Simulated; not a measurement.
Computed with DFT PBEsol, scalar-relativistic, plane waves, PAW.

Plane waves to 420 eV, a k mesh through Γ of 12×12×10 on the computed 2-atom cell and Gaussian smearing (0.10 eV); no spin polarisation.

Structure with the computed forces (eV/Å) in the last three columns:

```xyz
2
Lattice="2.8640 0.0000 0.0000 0.0000 2.8640 0.0000 0.0000 0.0000 3.5100" Properties=species:S:1:pos:R:3:forces:R:3 pbc="T T T" pressure_GPa=-5.11
Zn    1.4382    1.4238    1.6656   -0.0260    0.0340    0.5730
Pt    0.0000    0.0000    0.0000    0.0260   -0.0340   -0.5720
```

Stress tensor (GPa, compression positive):

```
-5.14  0.00 -0.08
 0.00 -5.14  0.11
-0.08  0.11 -5.03
```

Spin–orbit coupling is left out, which can shift energies with elements as heavy as these.

The PBEsol single point behind this (2 atoms in its input) took 34 s (wall time) on one thread (processor not recorded). The program was a development build.
